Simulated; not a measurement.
## CaF2 with hydrogen replacing F — gradients around a point defect

Defect: hydrogen replacing F, neutral cell, 24 atoms; a supercell of CaF2 (fluorite type, Fm-3m) built from a Materials Project structure (computed, not necessarily an observed phase), with all atoms left at the host's positions.

```yaml
crystal:
  lattice:
    - [0.00000, 5.51605, 5.51605]
    - [5.51605, 0.00000, 5.51605]
    - [5.51605, 5.51605, 0.00000]
  atoms:
    - { symbol: Ca, position: [0.00000, 0.00000, 0.00000] }
    - { symbol: Ca, position: [0.00000, 0.00000, 0.50000] }
    - { symbol: Ca, position: [0.00000, 0.50000, 0.00000] }
    - { symbol: Ca, position: [0.00000, 0.50000, 0.50000] }
    - { symbol: Ca, position: [0.50000, 0.00000, 0.00000] }
    - { symbol: Ca, position: [0.50000, 0.00000, 0.50000] }
    - { symbol: Ca, position: [0.50000, 0.50000, 0.00000] }
    - { symbol: Ca, position: [0.50000, 0.50000, 0.50000] }
    - { symbol: H, position: [0.37500, 0.37500, 0.37500] }
    - { symbol: F, position: [0.37500, 0.37500, 0.87500] }
    - { symbol: F, position: [0.37500, 0.87500, 0.37500] }
    - { symbol: F, position: [0.37500, 0.87500, 0.87500] }
    - { symbol: F, position: [0.87500, 0.37500, 0.37500] }
    - { symbol: F, position: [0.87500, 0.37500, 0.87500] }
    - { symbol: F, position: [0.87500, 0.87500, 0.37500] }
    - { symbol: F, position: [0.87500, 0.87500, 0.87500] }
    - { symbol: F, position: [0.12500, 0.12500, 0.12500] }
    - { symbol: F, position: [0.12500, 0.12500, 0.62500] }
    - { symbol: F, position: [0.12500, 0.62500, 0.12500] }
    - { symbol: F, position: [0.12500, 0.62500, 0.62500] }
    - { symbol: F, position: [0.62500, 0.12500, 0.12500] }
    - { symbol: F, position: [0.62500, 0.12500, 0.62500] }
    - { symbol: F, position: [0.62500, 0.62500, 0.12500] }
    - { symbol: F, position: [0.62500, 0.62500, 0.62500] }
```

Atom numbers follow the list; atoms alike are taken as one site, whose name carries the number of the first.

The defect sits at fractional position (0.3750, 0.3750, 0.3750).

The numbers come from a DFT calculation (PBE, plane waves and PAW, scalar-relativistic, 420 eV cutoff, Γ-centred 3×3×3 k-points, Fermi–Dirac smearing 0.01 eV).

Conventions: |V_zz| ≥ |V_yy| ≥ |V_xx|, η = (V_xx − V_yy)/V_zz, C_Q = eQV_zz/h.

Moments used: Q(2H) = 2.858 mb; Q(43Ca) = -40.80 mb. A dash for C_Q marks nuclei without such a moment.

**Question.** What gradients do the nuclei at and around the defect feel?

**Answer.** The run is not spin-polarised.

```csv
site,atoms alike,distance (Å),V_zz (10²¹ V/m²),η,C_Q (MHz)
H,1,0.00,0.00,–,0
Ca4,4,2.39,0.30,0.00,-0.296
F18,6,2.76,0.27,0.50,–
F10,6,3.90,-0.032,0.46,–
Ca1,4,4.57,0.005,0.00,-0.005
F17,2,4.78,0.00,–,–
F16,1,5.52,0.00,–,–
```

In the pure host every site is cubic and has no gradient, so all of these come from the defect and its images; values under about 0.05 can also be numerical noise.

The impurity has 4 Ca at 2.39 Å.

The defect repeats with the cell of 24 atoms, so it feels its images. F10, Ca1, F17 and F16 lie about as near to a second image as to the first, so V_zz and η there (zeros too) aren't those beside a lone defect. The neighbours have not yet relaxed around the defect (largest force 0.068 eV/Å), so a real crystal will differ.

The run behind this (24 atoms in its input) took 20 s of wall time on one thread of Arm Neoverse V2. The command was `dft run input.yaml --threads 1 --pin off --max-ram 2560MiB --backend cpu --events-out ev --progress --plain --runs-dir out`. The machine was shared, so the time is rough. The program was a development build.
